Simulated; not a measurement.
# In (P6_3/mmc): a series of runs, part 2 of 3

Earlier steps stand in the parts before.

## 3. Phonons, PBE

input.yaml reads:

```yaml
crystal:
  lattice:
    - [3.335484782, 0.0, 0.0]
    - [-1.667742391, 2.8886145552, 0.0]
    - [0.0, 0.0, 5.50914292]
  atoms:
    - { symbol: In, position: [0.6666666667, 0.3333333333, 0.75] }
    - { symbol: In, position: [0.3333333333, 0.6666666667, 0.25] }
hamiltonian:
  xc: pbe
  pseudopotentials: { kind: paw }
kpoints:
  mp_grid: { grid: [7, 7, 4] }
scf:
  occupations: { method: fermi_dirac, width: 0.05 }
phonons:
  method: dfpt
```

Potentials or basis: built-in PAW.

Started as:

```console
dft run input.yaml --threads 2 --pin off --max-ram 5632MiB --backend cpu --events-out ev --progress --plain --runs-dir out
```

Output:

```text
Warning: RAYON_NUM_THREADS=2 ignored (pool sized by the plan → 2); use --threads N
zone centre: on kpoints.mp_grid the ground state, and the responses unless they are solved on pairs of k-points, stand on 48 of the mesh's 196 k-points, reduced under 4 symmetry operations, with k and −k counted as one. Each operation leaves every solved displacement unchanged or reverses it
Engine: dft, x86_64-unknown-linux-gnu
Pseudopotentials: kind: paw
Pseudopotential: In, paw, valence charge 13, recommended cutoff 420 eV (normal), In.paw
Functional definition: PBE
  parameter kappa = 0.804
  parameter beta = 0.06672455060314922
  exchange = pbe_x(kappa = kappa, mu = beta*pi^2/3)
  correlation = pbe_c(beta = beta)
Crystal: 2 atoms, lattice volume = 53.080 Å³
Basis set: ecut = 420 eV, 1051 PW (Γ), exchange–correlation on 48×48×80 points (8 copies of the dense FFT grid, shifted against one another)
Bands: 17, of which v1, the nominal top of the filled ones, is band 13 counted from 1 (12 counted from 0)
Symmetry: 24 space group operations
k-points: 48 of 196 (irreducible under 4 space group operations, time reversal used)
Non-local potential: In, projectors of the file, l = 0: 2, l = 1: 2, l = 2: 2, l = 3: 2
PAW form: soft (Blöchl's): semilocal exchange-correlation on the pseudo side does not see the compensation charge
PAW one-centre angular grid: In, 590 points (default); XC on 64 Gauss nodes
Initial density: superposition of atomic densities (neutral atoms: chi_scale 0, normalization atom), corrected by the library's trained network
Initial wavefunctions: pseudopotential atomic-orbital guess
Functional: x = pbe(κ = 0.804, μ = 0.2195149727645171), c = pbe(β = 0.06672455060314922)
SCF iter   1: F=—  HF=-11195.667773 eV  |F-HF|=—  |Δ(HF+E_count)|=         —  Δρ=1.60e-3  dr2=9.97e-4  ethr=1.77e-3  ⟨swp⟩=6.1  Hψ=4171  notcnv=0
preconditioner: auto → none  [insulator: Δε(μ)=0.463 eV  Ē_g=15.918 eV  σ=0.050 eV  W_gap=0.52  n_scr=10 (ndim 8)  ℏωp=26.0 eV  f_vac=0.000  D(μ)=0.84/eV (n_scr^D=2)  ε∞_Penn≈3.7]
SCF iter   2: F=—  HF=-11195.666269 eV  |F-HF|=—  |Δ(HF+E_count)|=   1.50e-3  Δρ=6.59e-4  dr2=2.04e-4  ethr=3.84e-6  ⟨swp⟩=2.5  Hψ=1746  notcnv=0
SCF iter   3: F=—  HF=-11195.666340 eV  |F-HF|=—  |Δ(HF+E_count)|=   7.10e-5  Δρ=4.44e-4  dr2=7.27e-5  ethr=7.84e-7  ⟨swp⟩=2.0  Hψ=1432  notcnv=0  defer=1
SCF iter   4: F=—  HF=-11195.666309 eV  |F-HF|=—  |Δ(HF+E_count)|=   3.07e-5  Δρ=1.69e-4  dr2=1.07e-5  ethr=2.80e-7  ⟨swp⟩=2.2  Hψ=1288  notcnv=0  defer=1
SCF iter   5: F=—  HF=-11195.666301 eV  |F-HF|=—  |Δ(HF+E_count)|=   8.11e-6  Δρ=5.03e-5  dr2=8.16e-7  ethr=4.10e-8  ⟨swp⟩=2.0  Hψ=1432  notcnv=0  defer=1
SCF iter   6: F=—  HF=-11195.666305 eV  |F-HF|=—  |Δ(HF+E_count)|=   3.75e-6  Δρ=1.95e-5  dr2=1.19e-7  ethr=3.14e-9  ⟨swp⟩=2.0  Hψ=1288  notcnv=0  defer=1
SCF iter   7: F=—  HF=-11195.666305 eV  |F-HF|=—  |Δ(HF+E_count)|=   6.63e-8  Δρ=2.42e-6  dr2=1.92e-9  ethr=4.59e-10  ⟨swp⟩=2.0  Hψ=1289  notcnv=0  defer=1
SCF iter   8: F=—  HF=-11195.666305 eV  |F-HF|=—  |Δ(HF+E_count)|=   1.08e-9  Δρ=1.70e-7  dr2=1.03e-11  ethr=7.37e-12  ⟨swp⟩=2.0  Hψ=1411  notcnv=0  defer=1
SCF iter   9: F=-11195.666305 eV  HF=-11195.666305 eV  |F-HF|=3.64e-12  |Δ(HF+E_count)|=  2.73e-11  Δρ=8.36e-9  dr2=1.98e-14  ethr=1.00e-12  ⟨swp⟩=5.6  Hψ=3680  notcnv=0
SCF 1 converged in 9 iterations: F = -11195.666305 eV  dr2 = 1.98e-14
DFPT response loops at Γ: preconditioner auto → Kerker (q_TF=auto, 2.422 Å⁻¹) (partly filled bands, converged f_vac=0.000); β = 1.00, the filter's whole step (`scf.mixing.beta` (0.50) is not read by the response loops under this deck's `scf.mixing.preconditioner`; to damp them name `kerker` or `kerker_dos`, under which they read `scf.mixing.beta`, and type it under 1.00, their step now; both keys bind the ground state too); Broyden in place of MSR1
SCF converged after 9 iterations
Free energy (F): -11195.666305 eV
Harris-Foulkes:  -11195.666305 eV  (|F-HF|=3.64e-12)
Internal energy: -11195.659873 eV  (E = F + TS)
E sigma→0 (E₀):  -11195.663089 eV
Entropy (-TS):   -0.006432 eV (-3.216 meV/atom)
Fermi energy:    10.150099 eV
--- Per-component energies (eV) ---
  E_band       = -51.743089
  E_kinetic    = 482.435891
  E_local      = -2167.088322  (includes V_loc(G=0)·N_el)
  E_nonlocal   = 732.204521
  E_hartree    = 849.247596
  E_xc         = -431.873772
  E_vxc        = -199.798000  (∫ρ·V_xc dr)
  E_paw        = -8304.338010  (= ΣΔE_a)
  E_vpaw       = -597.992427  (= ΣTr[D̂ρ^β])
  E_aug_tail   = 0.000050  (compensation charges beyond the density's cutoff)
  E_ewald      = -2356.247827
  E_smearing   = -0.006432  (= −TS)
  E_closure    = 0.000000  (closes the sum)
  Σ components = -11195.666305   (vs F -11195.666305, Δ=0.00e0)
--- Band table (eV; the first three rows and the last of 48) ---
  k-point 0: bands = ["-4.6359", "-4.5818", "-4.5504", "-4.5504", "-4.5239", "-4.5239", "-4.4553", "-4.4553", "-4.2775", "-4.2775", "0.6086", "5.6200", "6.7031", "18.4431", "18.4431", "20.2498", "20.2498"]
  k-point 1: bands = ["-4.6239", "-4.5849", "-4.5645", "-4.5645", "-4.5384", "-4.5384", "-4.4112", "-4.4112", "-4.2929", "-4.2929", "0.9431", "3.6732", "9.3086", "17.0956", "18.7253", "18.7253", "20.0850"]
  k-point 2: bands = ["-4.6000", "-4.6000", "-4.5623", "-4.5623", "-4.5623", "-4.5623", "-4.3412", "-4.3412", "-4.3412", "-4.3412", "1.9620", "1.9620", "12.9698", "12.9698", "19.4419", "19.4419", "19.4419"]
  k-point 47: bands = ["-4.6405", "-4.6405", "-4.5716", "-4.5716", "-4.4300", "-4.4300", "-4.3664", "-4.3664", "-4.2538", "-4.2538", "4.7857", "4.7857", "10.4595", "10.4595", "13.3883", "13.3883", "15.6396"]
--- Phonons (Γ-DFPT): 2 representative perturbations + reference, on 48 of 196 k-points (Σ response iterations 6) ---
  k mesh reduced under 4 symmetry operations, with k and −k counted as one. Each operation leaves every solved displacement unchanged or reverses it
  ASR residual: 2.410e-5 → 0.000e0 eV/Å²; symmetrization residual: 9.668e-13 eV/Å²
  ASR residual per site (eV/Å²): 2.41e-5 2.41e-5
  Γ frequencies (cm⁻¹): 0.00 0.00 0.00 35.44 35.44 117.38
  non-analytic LO–TO correction: not included (Born effective charges unavailable; polar crystals: no LO–TO splitting at Γ)
```

second_order_force_constants.tsv:

```text
# format = dft-second-order-force-constants/2
# a1_ang = 3.3354847820297913e0 0e0 0e0
# a2_ang = -1.6677423910148956e0 2.8886145551742004e0 0e0
[... 45 lines left out ...]
0	1	0	0	0	1	-2.651541642920866e-1	-2.1693674893577825e-30	5.872806539074101e-17	-2.1693674893577825e-30	-2.651541642920865e-1	-3.286920438420883e-32	5.872806539074101e-17	-3.286920438420883e-32	-2.908698156627111e0
1	0	0	0	0	0	-2.651541642920866e-1	-2.1693674893577825e-30	5.872806539074101e-17	-2.1693674893577825e-30	-2.651541642920865e-1	-3.286920438420883e-32	5.872806539074101e-17	-3.286920438420883e-32	-2.908698156627111e0
1	1	0	0	0	1	2.651541642920866e-1	2.1693674893577825e-30	-5.872806539074101e-17	2.1693674893577825e-30	2.651541642920865e-1	3.286920438420883e-32	-5.872806539074101e-17	3.286920438420883e-32	2.908698156627111e0
```

Run time: 17 s. Hardware: 2 threads of Intel Xeon at 2.50GHz (Skylake/Cascade Lake), shared host; peak memory 0.48 GiB.

What came out:

```yaml
Free_energy: -11195.6663 eV
Band_gap_on_the_k_mesh: none (metal or under the smearing width)
Highest_phonon_frequency_at_Γ: 117 cm⁻¹
```

Levels at points of the mesh, in eV from the Fermi level:
```
            k point  band 11  band 12  band 13  band 14  band 15  band 16
 (0.00, 0.00, 0.00)    -9.54    -4.53    -3.45     8.29     8.29    10.10
(0.00, 0.00, -0.50)    -8.19    -8.19     2.82     2.82     9.29     9.29
```

Phonon frequencies in cm⁻¹ (negative: imaginary):
```
              q point      frequencies
(0.000, 0.000, 0.000)  0 0 0 35 35 117
```

## 4. Elastic constants, PBE

input.yaml, as its differences from that of step 3:

```diff
@@ -15,3 +15,7 @@
   occupations: { method: fermi_dirac, width: 0.05 }
-phonons:
-  method: dfpt
+output:
+  forces: true
+  stress: true
+elastic:
+  mode: relaxed_ion
+  stencil: two_point
```

Started as:

```console
dft run input.yaml --threads 2 --pin off --max-ram 5632MiB --backend cpu --events-out ev --progress --plain --runs-dir out
```

It took 35 s on 2 threads of Intel Xeon at 2.50GHz (Skylake/Cascade Lake), shared host; peak memory 0.39 GiB.

Results (log left out):

```yaml
Free_energy: -11195.6663 eV
Pressure: 1.2 GPa
Band_gap_on_the_k_mesh: none (metal or under the smearing width)
Voigt_bulk_modulus: 40 GPa
```

Stress tensor (GPa, compression positive):
```
1.53 0.00 0.00
0.00 1.53 0.00
0.00 0.00 0.40
```

Levels at points of the mesh, in eV from the Fermi level:
```tsv
k point	band 9	band 10	band 11	band 12	band 13	band 14	band 15	band 16	band 17
(0.00, 0.00, 0.00)	-14.43	-14.43	-9.54	-4.53	-3.45	8.29	8.29	10.10	10.10
(0.00, 0.00, -0.50)	-14.49	-14.49	-8.19	-8.19	2.82	2.82	9.29	9.29	9.29
```

Elastic tensor in Voigt notation (GPa, in the Cartesian axes of the cell as first typed):
```
 81  52  -4   0   0   0
 52  81  -4   0   0   0
 -5  -5 114   0   0   0
  0   0   0 -16   0   0
  0   0   0   0 -16   0
  0   0   0   0   0  15
```

Caveat: the elastic tensor has a negative eigenvalue, so either the cell is unstable as it stands or the mesh is too thin.

## 5. Phonons, PBEsol

input.yaml, as its differences from that of step 4:

```diff
@@ -9,3 +9,3 @@
 hamiltonian:
-  xc: pbe
+  xc: pbesol
   pseudopotentials: { kind: paw }
@@ -15,7 +15,3 @@
   occupations: { method: fermi_dirac, width: 0.05 }
-output:
-  forces: true
-  stress: true
-elastic:
-  mode: relaxed_ion
-  stencil: two_point
+phonons:
+  method: dfpt
```

Potentials or basis: built-in PAW.

Started as:

```console
dft run input.yaml --threads 2 --pin off --max-ram 5632MiB --backend cpu --events-out ev --progress --plain --runs-dir out
```

Output:

```text
Warning: RAYON_NUM_THREADS=2 ignored (pool sized by the plan → 2); use --threads N
zone centre: on kpoints.mp_grid the ground state, and the responses unless they are solved on pairs of k-points, stand on 48 of the mesh's 196 k-points, reduced under 4 symmetry operations, with k and −k counted as one. Each operation leaves every solved displacement unchanged or reverses it
Engine: dft, x86_64-unknown-linux-gnu
Pseudopotentials: kind: paw
Pseudopotential: In, paw, valence charge 13, recommended cutoff 420 eV (normal), In.paw
Functional definition: PBEsol
  exchange = pbesol_x
  correlation = pbesol_c
Crystal: 2 atoms, lattice volume = 53.080 Å³
Basis set: ecut = 420 eV, 1051 PW (Γ), exchange–correlation on 48×48×80 points (8 copies of the dense FFT grid, shifted against one another)
Bands: 17, of which v1, the nominal top of the filled ones, is band 13 counted from 1 (12 counted from 0)
Symmetry: 24 space group operations
k-points: 48 of 196 (irreducible under 4 space group operations, time reversal used)
Non-local potential: In, projectors of the file, l = 0: 2, l = 1: 2, l = 2: 2, l = 3: 2
PAW form: soft (Blöchl's): semilocal exchange-correlation on the pseudo side does not see the compensation charge
PAW frozen core: In, regenerated for the run's functional, and the local potential with it (the file was generated under x = pbe(κ = 0.804, μ = 0.2195149727645171), c = pbe(β = 0.06672455060314922))
PAW one-centre angular grid: In, 590 points (default); XC on 64 Gauss nodes
Initial density: superposition of atomic densities (neutral atoms: chi_scale 0, normalization atom), corrected by the library's trained network
Initial wavefunctions: pseudopotential atomic-orbital guess
Functional: x = pbesol(κ = 0.804, μ = 0.12345679012345678), c = pbesol(β = 0.046)
SCF iter   1: F=—  HF=-11050.793324 eV  |F-HF|=—  |Δ(HF+E_count)|=         —  Δρ=2.91e-3  dr2=5.21e-3  ethr=1.77e-3  ⟨swp⟩=6.1  Hψ=4177  notcnv=0
preconditioner: auto → none  [insulator: Δε(μ)=0.463 eV  Ē_g=15.781 eV  σ=0.050 eV  W_gap=0.52  n_scr=10 (ndim 8)  ℏωp=26.0 eV  f_vac=0.000  D(μ)=0.84/eV (n_scr^D=2)  ε∞_Penn≈3.7]
SCF iter   2: F=—  HF=-11050.788475 eV  |F-HF|=—  |Δ(HF+E_count)|=   4.85e-3  Δρ=5.17e-4  dr2=1.24e-4  ethr=2.00e-5  ⟨swp⟩=2.3  Hψ=1938  notcnv=0  defer=5
SCF iter   3: F=—  HF=-11050.788468 eV  |F-HF|=—  |Δ(HF+E_count)|=   6.88e-6  Δρ=2.72e-4  dr2=2.17e-5  ethr=4.77e-7  ⟨swp⟩=2.6  Hψ=1449  notcnv=0  defer=5
SCF iter   4: F=—  HF=-11050.788472 eV  |F-HF|=—  |Δ(HF+E_count)|=   3.49e-6  Δρ=2.02e-5  dr2=1.76e-7  ethr=8.34e-8  ⟨swp⟩=1.7  Hψ=924  notcnv=0  defer=5
SCF iter   5: F=—  HF=-11050.788474 eV  |F-HF|=—  |Δ(HF+E_count)|=   2.57e-6  Δρ=5.70e-6  dr2=1.21e-8  ethr=6.78e-10  ⟨swp⟩=2.0  Hψ=1450  notcnv=0  defer=5
SCF iter   6: F=—  HF=-11050.788474 eV  |F-HF|=—  |Δ(HF+E_count)|=   5.53e-9  Δρ=5.80e-7  dr2=1.23e-10  ethr=4.65e-11  ⟨swp⟩=2.0  Hψ=1373  notcnv=0  defer=5
SCF iter   7: F=-11050.788474 eV  HF=-11050.788474 eV  |F-HF|=7.28e-12  |Δ(HF+E_count)|=  1.64e-10  Δρ=8.16e-8  dr2=2.56e-12  ethr=1.00e-12  ⟨swp⟩=6.5  Hψ=3804  notcnv=0
SCF 1 converged in 7 iterations: F = -11050.788474 eV  dr2 = 2.56e-12
DFPT response loops at Γ: preconditioner auto → Kerker (q_TF=auto, 2.422 Å⁻¹) (partly filled bands, converged f_vac=0.000); β = 1.00, the filter's whole step (`scf.mixing.beta` (0.50) is not read by the response loops under this deck's `scf.mixing.preconditioner`; to damp them name `kerker` or `kerker_dos`, under which they read `scf.mixing.beta`, and type it under 1.00, their step now; both keys bind the ground state too); Broyden in place of MSR1
SCF converged after 7 iterations
Free energy (F): -11050.788474 eV
Harris-Foulkes:  -11050.788474 eV  (|F-HF|=7.28e-12)
Internal energy: -11050.782000 eV  (E = F + TS)
E sigma→0 (E₀):  -11050.785237 eV
Entropy (-TS):   -0.006474 eV (-3.237 meV/atom)
Fermi energy:    9.962927 eV
--- Per-component energies (eV) ---
  E_band       = -54.593158
  E_kinetic    = 482.749418
  E_local      = -2169.282975  (includes V_loc(G=0)·N_el)
  E_nonlocal   = 734.793134
  E_hartree    = 847.416299
  E_xc         = -427.940590
  E_vxc        = -200.605768  (∫ρ·V_xc dr)
  E_paw        = -8162.741312  (= ΣΔE_a)
  E_vpaw       = -597.079523  (= ΣTr[D̂ρ^β])
  E_aug_tail   = 0.000049  (compensation charges beyond the density's cutoff)
  E_ewald      = -2356.247827
  E_core_change = 0.471805  (= ΣΔE_core)
  E_smearing   = -0.006474  (= −TS)
  E_closure    = -0.000000  (closes the sum)
  Σ components = -11050.788474   (vs F -11050.788474, Δ=0.00e0)
--- Band table (eV; the first three rows and the last of 48) ---
  k-point 0: bands = ["-4.7257", "-4.6696", "-4.6377", "-4.6377", "-4.6109", "-4.6109", "-4.5413", "-4.5413", "-4.3617", "-4.3617", "0.4202", "5.4325", "6.5197", "18.2503", "18.2503", "20.0611", "20.0611"]
  k-point 1: bands = ["-4.7133", "-4.6729", "-4.6520", "-4.6520", "-4.6255", "-4.6255", "-4.4968", "-4.4968", "-4.3772", "-4.3772", "0.7548", "3.4862", "9.1244", "16.9103", "18.5321", "18.5321", "19.8931"]
  k-point 2: bands = ["-4.6886", "-4.6886", "-4.6497", "-4.6497", "-4.6497", "-4.6497", "-4.4261", "-4.4261", "-4.4261", "-4.4261", "1.7742", "1.7742", "12.7856", "12.7856", "19.2478", "19.2478", "19.2478"]
  k-point 47: bands = ["-4.7293", "-4.7293", "-4.6598", "-4.6598", "-4.5159", "-4.5159", "-4.4520", "-4.4520", "-4.3379", "-4.3379", "4.5987", "4.5987", "10.2735", "10.2735", "13.2046", "13.2046", "15.4550"]
--- Phonons (Γ-DFPT): 2 representative perturbations + reference, on 48 of 196 k-points (Σ response iterations 6) ---
  k mesh reduced under 4 symmetry operations, with k and −k counted as one. Each operation leaves every solved displacement unchanged or reverses it
  ASR residual: 3.455e-5 → 0.000e0 eV/Å²; symmetrization residual: 1.146e-12 eV/Å²
  ASR residual per site (eV/Å²): 3.45e-5 3.45e-5
  Γ frequencies (cm⁻¹): 0.00 0.00 0.00 32.79 32.79 110.12
  non-analytic LO–TO correction: not included (Born effective charges unavailable; polar crystals: no LO–TO splitting at Γ)
```

Run time: 15 s. Hardware: 2 threads of Intel Xeon at 2.50GHz (Skylake/Cascade Lake), shared host; peak memory 0.49 GiB.

What came out:

```yaml
Free_energy: -11050.7885 eV
Band_gap_on_the_k_mesh: none (metal or under the smearing width)
Highest_phonon_frequency_at_Γ: 110 cm⁻¹
```

Levels at points of the mesh, in eV from the Fermi level:
```tsv
k point	band 10	band 11	band 12	band 13	band 14	band 15	band 16	band 17
(0.00, 0.00, 0.00)	-14.32	-9.54	-4.53	-3.44	8.29	8.29	10.10	10.10
(0.00, 0.00, -0.50)	-14.39	-8.19	-8.19	2.82	2.82	9.28	9.28	9.28
```

Phonon frequencies in cm⁻¹ (negative: imaginary):
```tsv
q point	frequencies
(0.000, 0.000, 0.000)	0 0 0 33 33 110
```

Caveat: the PAW data sets come from PBE, with cores solved anew for the run's functional, which leaves a small shift of forces and pressure.

(Part 2 of 3 ends here.)
